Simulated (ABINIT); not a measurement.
## TiPd: band structure with LDA

The system is TiPd.

```
Pd Ti
1.0
     3.18000    0.00000    0.00000
     0.00000    3.18000    0.00000
     0.00000    0.00000    3.18000
Pd Ti
1 1
Cartesian
  0.0000 0.0000 0.0000
  1.5900 1.5900 1.5900
```

| Item | Value |
| --- | --- |
| Program | ABINIT 10.8.3 (patched build) |
| Task | band structure |
| Functional | LDA |
| Potentials or basis | HGH LDA |
| Cutoff | 599 eV |
| k mesh | 8 × 8 × 8 |
| Occupations | fermi-dirac, width 0.05 eV |
| Spin | no spin polarisation |

```
Band gap on the k mesh                                : none (metal or under the smearing width)
Valence electrons inside the program's atomic spheres : Pd 7.34; Ti 1.66
```

Levels at the corners of the path, in eV from the Fermi level:
```tsv
point	band 5	band 6	band 7	band 8	band 9	band 10
Γ	-3.08	-3.08	0.59	0.59	2.26	2.26
X	-3.36	-2.62	-0.61	-0.60	0.35	0.35
M	-1.99	-0.74	0.43	0.43	1.13	2.22
Γ	-3.08	-3.08	0.59	0.59	2.26	2.26
R	-1.95	-1.71	-1.71	-1.71	2.70	2.70
X	-3.36	-2.62	-0.61	-0.60	0.35	0.35
```

It took 25 s on 1 thread of Arm Neoverse V1 (shared host), peak memory 0.11 GiB.

Caveat: HGH potentials are hard and often keep d shells in the core, so these values are rough.
